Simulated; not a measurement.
**Ni3C: one cell, many SCF starts**

Is Ni3C magnetic at this level, in which order, and do all starts find it? Single-point runs from several starts follow. The cell (8 atoms) is Ni₃C in its deposited structure (space group R-3c). Source: COD entry 1528750, which need not be the ambient phase.

The COD entry's cell or inner coordinates are ideal or old and differ from later refinements, so a difference from it is no clean test against experiment.

Method: DFT PBEsol, PAW, plane waves, scalar-relativistic.

**1. The starting structure**

Symmetry: R-3c, No. 167, trigonal system. The conventional cell has a = 4.553 Å, b = 4.553 Å, c = 12.920 Å, α = 90.00°, β = 90.00°, γ = 120.00°. Ni (site symmetry 2) is surrounded by 2 C at 1.86 Å. C (site symmetry -3) has 6 Ni at 1.86 Å as nearest neighbours.

As a file:

```cif
data_structure
_symmetry_space_group_name_H-M 'P 1'
_symmetry_Int_Tables_number 1
_cell_length_a 5.0455
_cell_length_b 5.0455
_cell_length_c 5.0455
_cell_angle_alpha 53.640
_cell_angle_beta 53.640
_cell_angle_gamma 53.640
_cell_volume 77.32
loop_
_atom_site_label
_atom_site_type_symbol
_atom_site_fract_x
_atom_site_fract_y
_atom_site_fract_z
_atom_site_occupancy
Ni1 Ni 0.08330 0.41670 0.75000 1
Ni2 Ni 0.75000 0.08330 0.41670 1
Ni3 Ni 0.41670 0.75000 0.08330 1
Ni4 Ni 0.91670 0.58330 0.25000 1
Ni5 Ni 0.25000 0.91670 0.58330 1
Ni6 Ni 0.58330 0.25000 0.91670 1
C1 C 0.50000 0.50000 0.50000 1
C2 C 0.00000 0.00000 0.00000 1
```

Atoms are counted from 1 in the order of input.yaml (C8 and so on).

First come: parallel moments, plain SCF; opposed moments +-+-+-, plain SCF; no spin polarisation; spin on, no moments given (the program may seed its own), plain SCF; opposed moments +-++-+, plain SCF. Further starts follow from what these give.

A plain SCF has the search for lower states switched off and ends at the first converged state. 

Site moments are integrals over atomic spheres and don't add up to the total.

**2. Parallel moments, plain SCF**

The input, input.yaml:

```yaml
crystal:
  lattice:
    - [2.27650137, 1.31433868, 4.30667]
    - [-2.27650137, 1.31433868, 4.30667]
    - [0.0, -2.62867736, 4.30667]
  atoms:
    - { symbol: Ni, position: [0.0833, 0.4167, 0.75], spin: 2.0 }
    - { symbol: Ni, position: [0.75, 0.0833, 0.4167], spin: 2.0 }
    - { symbol: Ni, position: [0.4167, 0.75, 0.0833], spin: 2.0 }
    - { symbol: Ni, position: [0.9167, 0.5833, 0.25], spin: 2.0 }
    - { symbol: Ni, position: [0.25, 0.9167, 0.5833], spin: 2.0 }
    - { symbol: Ni, position: [0.5833, 0.25, 0.9167], spin: 2.0 }
    - { symbol: C, position: [0.5, 0.5, 0.5] }
    - { symbol: C, position: [0.0, 0.0, 0.0] }
magnetization:
  spin_polarized: true
hamiltonian:
  xc: pbesol
  pseudopotentials: { kind: paw }
basis:
  ecutwfc: 420
kpoints:
  mp_grid: { grid: [5, 5, 5] }
scf:
  occupations: { method: fermi_dirac, width: 0.1 }
  lower_state_search: "off"
output:
  forces: true
  stress: true
```

Output (excerpt; [...] marks lines left out):

```text
[...]
Pseudopotentials: kind: paw
Pseudopotential: Ni, paw, valence charge 18, recommended cutoff 420 eV (normal), Ni.paw
Pseudopotential: C, paw, valence charge 4, recommended cutoff 420 eV (normal), C.paw
Functional definition: PBEsol
[...]
Crystal: 8 atoms, lattice volume = 77.316 Å³
Basis set: ecut = 420 eV, 1545 PW (Γ), exchange–correlation on 72×72×72 points (8 copies of the dense FFT grid, shifted against one another)
Bands: 77, of which v1, the nominal top of the filled ones, is band 58 counted from 1 (57 counted from 0)
Symmetry: 12 space group operations
Space group: R-3c (ITA 167), of the structure as read, at distance tolerance 4.3e-5 Å
Magnetic group: BNS 167.103 (UNI 1333), of the structure as read, at distance tolerance 4.3e-5 Å
k-points: 19 of 125
[...]
Starting moments: Σ|m| = 12 μB on 6 of 8 sites
[...]
SCF iter   1: F=—  HF=-35320.470048 eV  |F-HF|=—  |Δ(HF+E_count)|=         —  Δρ=1.94e-1 (↑1.50e-1 ↓1.94e-1)  dr2=3.22e0  dr2_m=2.01e1  M=3.294 μB ∫|m|=4.080 μB  β_m=0.30  ethr=2.78e-3  ⟨swp⟩=1.4  Hψ=12827  notcnv=0
[...]
spin=Collinear: Kerker preconditioning applied to the charge; magnetization (m = ρ↑ − ρ↓) channel mixes plain (no charge-response kernel on spin).
spin-set hold released at iteration 1 (the charge has settled, or the pull on large starting moments outlasts its swing): the magnetisation degrees of freedom join the quasi-Newton model from the next iteration; the mixer history was flushed
[...]
SCF iter  10: F=-35323.154816 eV  HF=-35323.154816 eV  |F-HF|=9.48e-9  |Δ(HF+E_count)|=   2.78e-8  Δρ=3.19e-6 (↑3.17e-6 ↓3.19e-6)  dr2=1.92e-8  dr2_m=4.84e-11  M=0.000 μB ∫|m|=0.000 μB  ethr=8.62e-11  ⟨swp⟩=4.7  Hψ=9939  notcnv=0
WARN: the starting moments were not kept: the SCF closed with an absolute magnetisation of 7.7e-6 μB, where they sum to 12 μB in size (6 sites). That is at most 0.1 of that sum. Measured as dr2_m measures the in/out step, that magnetisation stands 3.5e-12 eV from none, at or under the [...]
SCF converged after 10 iterations
Magnetization: 0.0000 μB (58.0000 up, 58.0000 down)
Absolute magnetization: 0.0000 μB (∫|ρ↑−ρ↓|, with the PAW one-centre terms)
Spin contamination: 0.0000 ħ² per cell (⟨S²⟩ above its minimum at these occupations)
[...]
Free energy (F): -35323.154816 eV
[...]
E sigma→0 (E₀):  -35323.069272 eV
Entropy (-TS):   -0.171088 eV (-21.386 meV/atom)
Fermi energy:    17.247555 eV
[...]
--- Forces (eV/Å), atoms counted from 1 ---
  atom   1  Ni    -0.23576572     0.00000000    -0.00000000
  atom   2  Ni     0.11788286    -0.20417910     0.00000000
  atom   3  Ni     0.11788286     0.20417910    -0.00000000
  atom   4  Ni     0.23576572     0.00000000     0.00000000
  atom   5  Ni    -0.11788286     0.20417910    -0.00000000
  atom   6  Ni    -0.11788286    -0.20417910     0.00000000
  atom   7  C      0.00000000     0.00000000     0.00000000
  atom   8  C      0.00000000     0.00000000    -0.00000000
[...]
--- Stress (GPa, compression-positive) ---
       -2.187629      -0.000000      -0.000000
       -0.000000      -2.187629       0.000000
       -0.000000       0.000000      -2.896565
  P = ⅓ Tr σ = -2.4239 GPa (-24.239 kbar)
```

Wall time 7.4 s (2 threads of an Arm CPU, shared host); peak memory 0.48 GiB.

Result: non-magnetic, no gap on the k-mesh.

**3. Opposed moments +-+-+-, plain SCF**

Edit input.yaml of step 2 so:

```diff
@@ -7,7 +7,7 @@
     - { symbol: Ni, position: [0.0833, 0.4167, 0.75], spin: 2.0 }
-    - { symbol: Ni, position: [0.75, 0.0833, 0.4167], spin: 2.0 }
+    - { symbol: Ni, position: [0.75, 0.0833, 0.4167], spin: -2.0 }
     - { symbol: Ni, position: [0.4167, 0.75, 0.0833], spin: 2.0 }
-    - { symbol: Ni, position: [0.9167, 0.5833, 0.25], spin: 2.0 }
+    - { symbol: Ni, position: [0.9167, 0.5833, 0.25], spin: -2.0 }
     - { symbol: Ni, position: [0.25, 0.9167, 0.5833], spin: 2.0 }
-    - { symbol: Ni, position: [0.5833, 0.25, 0.9167], spin: 2.0 }
+    - { symbol: Ni, position: [0.5833, 0.25, 0.9167], spin: -2.0 }
     - { symbol: C, position: [0.5, 0.5, 0.5] }
```

Output (excerpt; [...] marks lines left out):

```text
[... 10 lines as in an earlier run ...]
Symmetry: 2 space group operations
Space group: C2 (ITA 5), of the structure as read, at distance tolerance 4.3e-5 Å
Magnetic group: BNS 15.88 (UNI 95), of the structure as read, at distance tolerance 4.3e-5 Å
k-points: 39 of 125 (time reversal used)
[... 8 lines as in an earlier run ...]
Starting moments: Σ|m| = 12 μB on 6 of 8 sites
Starting magnetic order: antiferromagnet; an inversion exchanges its spin sublattices: spin-degenerate at every k-point
[... 2 lines as in an earlier run ...]
[...]
SCF iter   1: F=—  HF=-35320.702618 eV  |F-HF|=—  |Δ(HF+E_count)|=         —  Δρ=1.65e-1 (↑1.65e-1 ↓1.65e-1)  dr2=3.40e0  dr2_m=1.80e1  M=-0.000 μB ∫|m|=4.348 μB  β_m=0.30  ethr=2.93e-3  ⟨swp⟩=2.0  Hψ=26245  notcnv=0
[...]
[... 2 lines as in an earlier run ...]
[...]
SCF iter  18: F=-35323.154816 eV  HF=-35323.154816 eV  |F-HF|=1.40e-8  |Δ(HF+E_count)|=  8.95e-10  Δρ=2.52e-6 (↑2.32e-6 ↓2.52e-6)  dr2=1.43e-8  dr2_m=2.71e-11  M=-0.000 μB ∫|m|=0.000 μB  ethr=3.22e-12  ⟨swp⟩=2.0  Hψ=14050  notcnv=0
WARN: the starting moments were not kept: the SCF closed with an absolute magnetisation of 8.1e-6 μB, where they sum to 12 μB in size (6 sites). That is at most 0.1 of that sum. Measured as dr2_m measures the in/out step, that magnetisation stands 2.4e-11 eV from none, at or under the [...]
SCF converged after 18 iterations
Magnetization: -0.0000 μB (58.0000 up, 58.0000 down)
Absolute magnetization: 0.0000 μB (∫|ρ↑−ρ↓|, with the PAW one-centre terms)
Spin contamination: 0.0000 ħ² per cell (⟨S²⟩ above its minimum at these occupations)
[...]
Free energy (F): -35323.154816 eV
[...]
E sigma→0 (E₀):  -35323.069272 eV
Entropy (-TS):   -0.171087 eV (-21.386 meV/atom)
Fermi energy:    17.247517 eV
[... 31 lines left out: energy terms, forces, stress ...]
```

It took 49 s on 2 threads of an Arm CPU, shared host; peak memory 0.6 GiB.

This is the state of step 2 again (non-magnetic), after 18 iterations.

**4. No spin polarisation**

The input, input.yaml:

```yaml
crystal:
  lattice:
    - [2.27650137, 1.31433868, 4.30667]
    - [-2.27650137, 1.31433868, 4.30667]
    - [0.0, -2.62867736, 4.30667]
  atoms:
    - { symbol: Ni, position: [0.0833, 0.4167, 0.75] }
    - { symbol: Ni, position: [0.75, 0.0833, 0.4167] }
    - { symbol: Ni, position: [0.4167, 0.75, 0.0833] }
    - { symbol: Ni, position: [0.9167, 0.5833, 0.25] }
    - { symbol: Ni, position: [0.25, 0.9167, 0.5833] }
    - { symbol: Ni, position: [0.5833, 0.25, 0.9167] }
    - { symbol: C, position: [0.5, 0.5, 0.5] }
    - { symbol: C, position: [0.0, 0.0, 0.0] }
hamiltonian:
  xc: pbesol
  pseudopotentials: { kind: paw }
basis:
  ecutwfc: 420
kpoints:
  mp_grid: { grid: [5, 5, 5] }
scf:
  occupations: { method: fermi_dirac, width: 0.1 }
  lower_state_search: "off"
output:
  forces: true
  stress: true
```

Output (excerpt; [...] marks lines left out):

```text
[... 9 lines as in an earlier run ...]
Bands: 69, of which v1, the nominal top of the filled ones, is band 58 counted from 1 (57 counted from 0)
[... 10 lines as in an earlier run ...]
[...]
[... 2 lines as in an earlier run ...]
SCF iter   1: F=—  HF=-35323.192430 eV  |F-HF|=—  |Δ(HF+E_count)|=         —  Δρ=2.06e-2  dr2=1.63e-1  ethr=1.77e-3  ⟨swp⟩=5.3  Hψ=3934  notcnv=0  defer=19
[...]
SCF iter   7: F=-35323.154816 eV  HF=-35323.154816 eV  |F-HF|=2.91e-8  |Δ(HF+E_count)|=   6.24e-8  Δρ=8.78e-6  dr2=4.75e-8  ethr=8.62e-11  ⟨swp⟩=4.9  Hψ=5123  notcnv=0
[...]
SCF converged after 7 iterations
Free energy (F): -35323.154816 eV
[...]
E sigma→0 (E₀):  -35323.069271 eV
Entropy (-TS):   -0.171090 eV (-21.386 meV/atom)
Fermi energy:    17.247572 eV
[... 31 lines left out: energy terms, forces, stress ...]
```

Run time: 2.8 s. Hardware: 2 threads of an Arm CPU, shared host; peak memory 0.41 GiB.

Nothing new: the 7 iterations lead to the state found in step 2 (non-magnetic).

**5. Spin on, no moments given (the program may seed its own), plain SCF**

Edit input.yaml of step 4 so:

```diff
@@ -27 +27,3 @@
   stress: true
+magnetization:
+  spin_polarized: true
```

Output (excerpt; [...] marks lines left out):

```text
band count auto-derived: 72 (N_el = 116.0; filled up to band 58; 70 by the electrons, moments and atoms)
[... 9 lines as in an earlier run ...]
Bands: 72, of which v1, the nominal top of the filled ones, is band 58 counted from 1 (57 counted from 0)
[... 13 lines as in an earlier run ...]
[...]
SCF iter   1: F=—  HF=-35323.690489 eV  |F-HF|=—  |Δ(HF+E_count)|=         —  Δρ=3.80e-2 (↑3.80e-2 ↓3.80e-2)  dr2=2.13e0  dr2_m=0.00e0  M=0.000 μB ∫|m|=0.000 μB  β_m=0.30  ethr=1.83e-3  ⟨swp⟩=2.1  Hψ=5707  notcnv=0
[...]
[... 1 line as in an earlier run ...]
[...]
SCF iter  14: F=-35323.154816 eV  HF=-35323.154816 eV  |F-HF|=4.76e-9  |Δ(HF+E_count)|=   2.17e-8  Δρ=2.01e-6 (↑2.01e-6 ↓2.01e-6)  dr2=7.40e-9  dr2_m=0.00e0  M=0.000 μB ∫|m|=0.000 μB  ethr=8.62e-11  ⟨swp⟩=4.0  Hψ=4131  notcnv=0
[...]
SCF converged after 14 iterations
Magnetization: 0.0000 μB (58.0000 up, 58.0000 down)
Absolute magnetization: 0.0000 μB (∫|ρ↑−ρ↓|)
Spin contamination: 0.0000 ħ² per cell (⟨S²⟩ above its minimum at these occupations)
Per-site moments (μB) at R_I (Å): [(0.0, 0.767600117712383), (0.0, 0.767600117712383), (0.0, 0.767600117712383), (0.0, 0.7676001177123829), (0.0, 0.7676001177123827), (0.0, 0.7676001177123829), (0.0, 0.7676001177123827), (0.0, 0.7676001177123829)]
Free energy (F): -35323.154816 eV
[...]
E sigma→0 (E₀):  -35323.069273 eV
Entropy (-TS):   -0.171086 eV (-21.386 meV/atom)
Fermi energy:    17.247513 eV
[... 31 lines left out: energy terms, forces, stress ...]
```

Run time: 6.7 s. Hardware: 2 threads of an Arm CPU, shared host; peak memory 0.47 GiB.

This is the state of step 2 again (non-magnetic), after 14 iterations.

**6. Opposed moments +-++-+, plain SCF**

The input, input.yaml:

```yaml
crystal:
  lattice:
    - [2.27650137, 1.31433868, 4.30667]
    - [-2.27650137, 1.31433868, 4.30667]
    - [0.0, -2.62867736, 4.30667]
  atoms:
    - { symbol: Ni, position: [0.0833, 0.4167, 0.75], spin: 2.0 }
    - { symbol: Ni, position: [0.75, 0.0833, 0.4167], spin: -2.0 }
    - { symbol: Ni, position: [0.4167, 0.75, 0.0833], spin: 2.0 }
    - { symbol: Ni, position: [0.9167, 0.5833, 0.25], spin: 2.0 }
    - { symbol: Ni, position: [0.25, 0.9167, 0.5833], spin: -2.0 }
    - { symbol: Ni, position: [0.5833, 0.25, 0.9167], spin: 2.0 }
    - { symbol: C, position: [0.5, 0.5, 0.5] }
    - { symbol: C, position: [0.0, 0.0, 0.0] }
magnetization:
  spin_polarized: true
hamiltonian:
  xc: pbesol
  pseudopotentials: { kind: paw }
basis:
  ecutwfc: 420
kpoints:
  mp_grid: { grid: [5, 5, 5] }
scf:
  occupations: { method: fermi_dirac, width: 0.1 }
  lower_state_search: "off"
output:
  forces: true
  stress: true
```

Output (excerpt; [...] marks lines left out):

```text
[... 10 lines as in an earlier run ...]
Symmetry: 4 space group operations
Space group: C2/c (ITA 15), of the structure as read, at distance tolerance 4.3e-5 Å
Magnetic group: BNS 15.85 (UNI 92), of the structure as read, at distance tolerance 4.3e-5 Å
k-points: 39 of 125
[... 8 lines as in an earlier run ...]
Starting moments: Σ|m| = 12 μB on 6 of 8 sites
[... 2 lines as in an earlier run ...]
[...]
SCF iter   1: F=—  HF=-35320.773129 eV  |F-HF|=—  |Δ(HF+E_count)|=         —  Δρ=1.70e-1 (↑1.53e-1 ↓1.70e-1)  dr2=3.32e0  dr2_m=1.73e1  M=1.209 μB ∫|m|=4.517 μB  β_m=0.30  ethr=2.86e-3  ⟨swp⟩=1.9  Hψ=26207  notcnv=0
[...]
[... 2 lines as in an earlier run ...]
[...]
SCF iter  15: F=-35323.154816 eV  HF=-35323.154816 eV  |F-HF|=5.24e-10  |Δ(HF+E_count)|=  6.04e-10  Δρ=6.00e-7 (↑4.25e-7 ↓6.00e-7)  dr2=5.46e-10  dr2_m=1.19e-11  M=0.000 μB ∫|m|=0.000 μB  ethr=4.15e-12  ⟨swp⟩=1.5  Hψ=14014  notcnv=0
WARN: the starting moments were not kept: the SCF closed with an absolute magnetisation of 4.9e-6 μB, where they sum to 12 μB in size (6 sites). That is at most 0.1 of that sum. Measured as dr2_m measures the in/out step, that magnetisation stands 1.0e-11 eV from none, at or under the [...]
SCF converged after 15 iterations
Magnetization: 0.0000 μB (58.0000 up, 58.0000 down)
Absolute magnetization: 0.0000 μB (∫|ρ↑−ρ↓|, with the PAW one-centre terms)
Spin contamination: 0.0000 ħ² per cell (⟨S²⟩ above its minimum at these occupations)
[...]
Free energy (F): -35323.154816 eV
[...]
E sigma→0 (E₀):  -35323.069272 eV
Entropy (-TS):   -0.171087 eV (-21.386 meV/atom)
Fermi energy:    17.247517 eV
[... 31 lines left out: energy terms, forces, stress ...]
```

It took 20 s on 2 threads of an Arm CPU, shared host; peak memory 0.62 GiB.

Nothing new: the 15 iterations lead to the state found in step 2 (non-magnetic).

**7. Parallel moments scaled by 0.1, plain SCF**

The input, input.yaml:

```yaml
crystal:
  lattice:
    - [2.27650137, 1.31433868, 4.30667]
    - [-2.27650137, 1.31433868, 4.30667]
    - [0.0, -2.62867736, 4.30667]
  atoms:
    - { symbol: Ni, position: [0.0833, 0.4167, 0.75], spin: 0.2 }
    - { symbol: Ni, position: [0.75, 0.0833, 0.4167], spin: 0.2 }
    - { symbol: Ni, position: [0.4167, 0.75, 0.0833], spin: 0.2 }
    - { symbol: Ni, position: [0.9167, 0.5833, 0.25], spin: 0.2 }
    - { symbol: Ni, position: [0.25, 0.9167, 0.5833], spin: 0.2 }
    - { symbol: Ni, position: [0.5833, 0.25, 0.9167], spin: 0.2 }
    - { symbol: C, position: [0.5, 0.5, 0.5] }
    - { symbol: C, position: [0.0, 0.0, 0.0] }
magnetization:
  spin_polarized: true
hamiltonian:
  xc: pbesol
  pseudopotentials: { kind: paw }
basis:
  ecutwfc: 420
kpoints:
  mp_grid: { grid: [5, 5, 5] }
scf:
  occupations: { method: fermi_dirac, width: 0.1 }
  lower_state_search: "off"
output:
  forces: true
  stress: true
```

Output (excerpt; [...] marks lines left out):

```text
[... 9 lines as in an earlier run ...]
Bands: 71, of which v1, the nominal top of the filled ones, is band 58 counted from 1 (57 counted from 0)
[... 12 lines as in an earlier run ...]
Starting moments: Σ|m| = 1.2 μB on 6 of 8 sites
[... 2 lines as in an earlier run ...]
SCF iter   1: F=—  HF=-35324.084447 eV  |F-HF|=—  |Δ(HF+E_count)|=         —  Δρ=5.97e-2 (↑4.13e-2 ↓5.97e-2)  dr2=3.76e0  dr2_m=1.51e-1  M=0.409 μB ∫|m|=0.458 μB  β_m=0.30  ethr=3.10e-3  ⟨swp⟩=5.1  Hψ=7959  notcnv=0  defer=76
[...]
[... 1 line as in an earlier run ...]
[...]
spin-set hold released at iteration 8 (site moments contracting): the magnetisation degrees of freedom join the quasi-Newton model from the next iteration; the mixer history was flushed
[...]
SCF iter  16: F=-35323.154816 eV  HF=-35323.154816 eV  |F-HF|=4.37e-11  |Δ(HF+E_count)|=  3.86e-10  Δρ=2.18e-7 (↑2.18e-7 ↓1.25e-7)  dr2=7.93e-11  dr2_m=6.71e-12  M=0.000 μB ∫|m|=0.000 μB  ethr=1.00e-12  ⟨swp⟩=1.5  Hψ=6732  notcnv=0
WARN: the starting moments were not kept: the SCF closed with an absolute magnetisation of 5.9e-6 μB, where they sum to 1.2 μB in size (6 sites). That is at most 0.1 of that sum. Measured as dr2_m measures the in/out step, that magnetisation stands 7.7e-12 eV from none, at or under the [...]
SCF converged after 16 iterations
Magnetization: 0.0000 μB (58.0000 up, 58.0000 down)
Absolute magnetization: 0.0000 μB (∫|ρ↑−ρ↓|, with the PAW one-centre terms)
Spin contamination: 0.0000 ħ² per cell (⟨S²⟩ above its minimum at these occupations)
[...]
Free energy (F): -35323.154816 eV
[...]
E sigma→0 (E₀):  -35323.069272 eV
Entropy (-TS):   -0.171088 eV (-21.386 meV/atom)
Fermi energy:    17.247523 eV
[... 31 lines left out: energy terms, forces, stress ...]
```

It took 10 s on 2 threads of an Arm CPU, shared host; peak memory 0.48 GiB.

Nothing new: the 16 iterations lead to the state found in step 2 (non-magnetic).

**8. Moments ++++++ scaled by 0.65, plain SCF**

The input, input.yaml:

```yaml
crystal:
  lattice:
    - [2.27650137, 1.31433868, 4.30667]
    - [-2.27650137, 1.31433868, 4.30667]
    - [0.0, -2.62867736, 4.30667]
  atoms:
    - { symbol: Ni, position: [0.0833, 0.4167, 0.75], spin: 1.3 }
    - { symbol: Ni, position: [0.75, 0.0833, 0.4167], spin: 1.3 }
    - { symbol: Ni, position: [0.4167, 0.75, 0.0833], spin: 1.3 }
    - { symbol: Ni, position: [0.9167, 0.5833, 0.25], spin: 1.3 }
    - { symbol: Ni, position: [0.25, 0.9167, 0.5833], spin: 1.3 }
    - { symbol: Ni, position: [0.5833, 0.25, 0.9167], spin: 1.3 }
    - { symbol: C, position: [0.5, 0.5, 0.5] }
    - { symbol: C, position: [0.0, 0.0, 0.0] }
magnetization:
  spin_polarized: true
hamiltonian:
  xc: pbesol
  pseudopotentials: { kind: paw }
basis:
  ecutwfc: 420
kpoints:
  mp_grid: { grid: [5, 5, 5] }
scf:
  occupations: { method: fermi_dirac, width: 0.1 }
  lower_state_search: "off"
output:
  forces: true
  stress: true
```

Output (excerpt; [...] marks lines left out):

```text
[... 9 lines as in an earlier run ...]
Bands: 75, of which v1, the nominal top of the filled ones, is band 58 counted from 1 (57 counted from 0)
[... 12 lines as in an earlier run ...]
Starting moments: Σ|m| = 7.8 μB on 6 of 8 sites
[... 2 lines as in an earlier run ...]
[...]
SCF iter   1: F=—  HF=-35322.594898 eV  |F-HF|=—  |Δ(HF+E_count)|=         —  Δρ=1.41e-1 (↑8.68e-2 ↓1.41e-1)  dr2=3.50e0  dr2_m=8.17e0  M=2.057 μB ∫|m|=2.527 μB  β_m=0.30  ethr=3.02e-3  ⟨swp⟩=2.0  Hψ=12123  notcnv=0
[...]
[... 1 line as in an earlier run ...]
[...]
spin-set hold released at iteration 8 (site moments contracting): the magnetisation degrees of freedom join the quasi-Newton model from the next iteration; the mixer history was flushed
[...]
SCF iter  17: F=-35323.154816 eV  HF=-35323.154816 eV  |F-HF|=1.16e-10  |Δ(HF+E_count)|=  2.55e-10  Δρ=4.25e-7 (↑4.11e-7 ↓4.25e-7)  dr2=2.50e-10  dr2_m=2.89e-11  M=0.000 μB ∫|m|=0.000 μB  ethr=1.00e-12  ⟨swp⟩=2.0  Hψ=7142  notcnv=0
WARN: the starting moments were not kept: the SCF closed with an absolute magnetisation of 6.9e-6 μB, where they sum to 7.8 μB in size (6 sites). That is at most 0.1 of that sum. Measured as dr2_m measures the in/out step, that magnetisation stands 5.9e-12 eV from none, at or under the [...]
SCF converged after 17 iterations
Magnetization: 0.0000 μB (58.0000 up, 58.0000 down)
Absolute magnetization: 0.0000 μB (∫|ρ↑−ρ↓|, with the PAW one-centre terms)
Spin contamination: 0.0000 ħ² per cell (⟨S²⟩ above its minimum at these occupations)
[...]
Free energy (F): -35323.154816 eV
[...]
E sigma→0 (E₀):  -35323.069272 eV
Entropy (-TS):   -0.171088 eV (-21.386 meV/atom)
Fermi energy:    17.247524 eV
[... 31 lines left out: energy terms, forces, stress ...]
```

Wall time 12 s (2 threads of an Arm CPU, shared host); peak memory 0.48 GiB.

This is the state of step 2 again (non-magnetic), after 17 iterations.

(Continued in part 2 of 2.)
